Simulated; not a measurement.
**GaSb on a mismatched substrate**

All numbers below come from an electronic-structure code, DFT PBE, scalar-relativistic, plane waves, PAW. Run with 420 eV cutoff, 12×12×8 k-mesh, Gaussian smearing of 0.10 eV, no spin polarisation.

The relaxed crystal:

```
Ga Sb
1.0
     4.37980    0.00000    0.00000
    -2.18990    3.79302    0.00000
     0.00000    0.00000    7.21620
Ga Sb
2 2
Direct
  0.66667 0.33333 0.50035
  0.33333 0.66667 0.00035
  0.66667 0.33333 0.87455
  0.33333 0.66667 0.37455
```

The a-b plane is strained alike in both directions, as on a substrate, while c and the atoms relax within the symmetry that the strain leaves. Stress is positive in compression; energies are free energies at the smearing used, per atom. Filled and empty bands just touch here, as in a zero-gap semiconductor; spin-orbit coupling, left out, could open a gap.

Spin-orbit coupling is left out, which matters for the bands and energies of heavy elements.

| strain (%) | c (Å) | σ in plane (GPa) | ΔE (meV/atom) |
| --- | --- | --- | --- |
| -3.0 | 7.3002 | 3.69 | 19.46 |
| -2.0 | 7.2703 | 2.36 | 8.37 |
| -1.0 | 7.2439 | 1.11 | 1.99 |
| +0.0 | 7.2162 | -0.02 | 0.00 |
| +1.0 | 7.1923 | -1.05 | 2.06 |
| +2.0 | 7.1669 | -1.98 | 7.81 |
| +3.0 | 7.1447 | -2.83 | 16.98 |

Q: Get the biaxial modulus twice, from the stresses and from the energies of the innermost pair.

A: From stress: M = −Δσ/Δε = (1.11 − (-1.05)) / 0.020 = 108 GPa. Two in-plane directions each store σε/2, so the energy density is Mε²: M = (mean ΔE)/(V ε²) = 2.02 meV / (29.970 Å³ × 0.010²) × 0.16022 GPa Å³/meV = 108 GPa. The two agree.

Q: How well does Mε², with M from the stresses, predict the outermost points?

A: 18.2 meV predicted against 19.5 computed at -3.0 %; 18.2 meV predicted against 17.0 computed at +3.0 %. Compression costs more than stretching, the usual sign of bonds that stiffen as they shorten.

Q: How does c respond, and up to what thickness can a film with 1 % or 2 % misfit stay coherent on a thick substrate?

A: c answers with ε_c = −0.36 ε. In an isotropic solid that ratio is 2ν/(1 − ν), so ν = r/(2 + r) = 0.15. A film of thickness h stores Mε²h per area, 10.8 mJ/m² per nm at 1 %. The Matthews–Blakeslee balance for pure edge misfit dislocations, h = b/(8πf(1 + ν)) × (ln(h/b) + 1), with b taken as the in-plane vector a = 4.38 Å, solved by iteration, gives 5.3 nm at f = 1 % and 1.8 nm at 2 %. This is an isotropic estimate in which the moduli cancel; the real Burgers vector, glide system, anisotropy and slow kinetics can shift it by a factor of a few, mostly upward.

This wurtzite form isn't the usual stable structure of the compound.

Wall times with 4 atoms in the input, where recorded: PBE single point, 40 s on one thread of Arm Neoverse V2; PBE cell relaxation (6 runs), 2.6 to 4.2 min each on one thread of Arm Neoverse V1. Launch command: `dft run input.yaml --threads 1 --pin off --max-ram 2560MiB --backend cpu --events-out ev --progress --plain --runs-dir out`. This isn't a like-for-like benchmark. The hosts were shared, so the times are rough. The program was a development build.
